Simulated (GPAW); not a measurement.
The system is InCo3N.

```xyz
5
Lattice="3.8271 0.0000 0.0000 0.0000 3.8271 0.0000 0.0000 0.0000 3.8271" Properties=species:S:1:pos:R:3 pbc="T T T"
In    0.0000    0.0000    0.0000
Co    0.0000    1.9136    1.9136
Co    1.9136    0.0000    1.9136
Co    1.9136    1.9136    0.0000
N     1.9136    1.9136    1.9136
```

The cell comes from a database or a generator and needn't be the stable form of this composition.

Program: GPAW 26.7.0. Alike in all runs: task band structure; spin collinear, ferromagnetic start; cell as given; k mesh 5 × 5 × 5; cutoff (eV) 800; smearing fermi-dirac 0.05 eV.

Question: Order these runs on this cell by their pressure, lowest first.
A. level r2SCAN; potentials or basis GPAW PAW data sets (gpaw-data 1.2.1), pw
B. level BLYP; potentials or basis PAW data sets generated in the run's folder for this functional, pw; eigensolver davidson
C. level LDA; potentials or basis the program's PAW data sets (release 1.2.1) made for this functional, pw
D. level PBEsol; potentials or basis PAW data sets generated in the run's folder for this functional, pw

Answer: C (-12.9 GPa), D (-5.2 GPa), A (0.2 GPa), B (12.9 GPa).

Caveats: the PAW data sets were made with another functional, which shifts forces and pressure a little (some runs).

Not every run made on this cell is shown here.

Wall time of the runs with 5 atoms in the input: PBEsol band structure, 3.7 min; LDA band structure, 4 min; BLYP band structure, 4.4 min; r2SCAN band structure, 8.6 min. They ran on one thread of Arm Neoverse V2. The times give a sense of scale, and aren't a controlled comparison. The hosts were shared with other jobs.
